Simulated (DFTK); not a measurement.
CaF2 (Fluorite), 3 atoms in the cell. It takes space group Fm-3m (No. 225, cubic). The conventional cell has a = 5.462 Å, b = 5.462 Å, c = 5.462 Å, α = 90.00°, β = 90.00°, γ = 90.00°. Ca (site symmetry m-3m) is surrounded by 8 F at 2.37 Å. Around F (site symmetry -43m) lie 4 Ca at 2.37 Å. 

- Program: DFTK 0.8.2
- Task: relaxation of cell and atoms
- Functional: PBE
- Potentials or basis: dojo.nc.sr.pbe.v0_4_1.standard.upf (PBE)
- Cutoff: 1306 eV
- k mesh: 5 × 5 × 5
- Occupations: fermi-dirac, width 0.05 eV
- Spin: no spin polarisation
- Valence electrons: Ca 10, F 7
- SCF tolerance on the density: 1e-06
- Kinetic blow-up at the cutoff (BlowupCHV): yes
- Most ionic steps: 30
- Gradient tolerance: 0.0002 Ha/bohr

Potentials or basis: dojo.nc.sr.pbe.v0_4_1.standard.upf (PBE).

Launch:

```sh
$ julia --threads=1 run.jl  # save.jl only writes the numbers to a file and isn't shown; printed stress counts tension as positive; times include loading and compiling
```

Hardware: 1 thread of Intel(R) Xeon(R) 6975P-C (Granite Rapids), with other jobs on the host.

Problem. How long does it take, and how much memory?

Solution. Run time: 3 min on 1 thread of Intel(R) Xeon(R) 6975P-C (Granite Rapids), with other jobs on the host, peak memory 1.7 GiB. Counts: scf iterations 8, k points 10, plane waves 4492, bands 17, ion steps 3.
